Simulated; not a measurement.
MgSe:

```xyz
4
Lattice="4.2215 0.0000 0.0000 -2.1107 3.6559 0.0000 0.0000 0.0000 6.8167" Properties=species:S:1:pos:R:3 pbc="T T T"
Se    0.0000    2.4373    2.5678
Se    2.1107    1.2186    5.9761
Mg    0.0000    2.4373    6.8052
Mg    2.1107    1.2186    3.3969
```

The cell comes from a database or a generator and needn't be the stable form of this composition.

Base run:

| Property | Result |
| --- | --- |
| Program | unnamed code |
| Functional | LDA |
| Potentials or basis | all-electron LAPW, scalar-relativistic |
| Cutoff | 205 eV |
| Density cutoff | 820 eV |
| Basis error allowed | 0.002 eV/atom |
| k mesh | 7 × 7 × 4 |
| Occupations | fermi-dirac, width 0.05 eV |
| Spin | no spin polarisation |

Its results: band gap on the k mesh 2.39 eV, direct; pressure -1.8 GPa; largest force 0.008 eV/Å.

Question: The run is repeated on the same cell with these changes: functional from LDA to PBEsol. What comes out?

Answer: Band gap on the k mesh 2.52 eV, direct; pressure -0.3 GPa; largest force 0.012 eV/Å.

PBEsol binds less tightly than LDA, so the same cell stands under more pressure.

Not every run made on this cell is shown here.

Wall-clock times with 4 atoms in the input: LDA band structure, 18 s; PBEsol band structure, 18 s. They ran on 2 threads of Arm Neoverse V2. The times give a sense of scale, and aren't a controlled comparison. The hosts were shared, and the program was a development build.
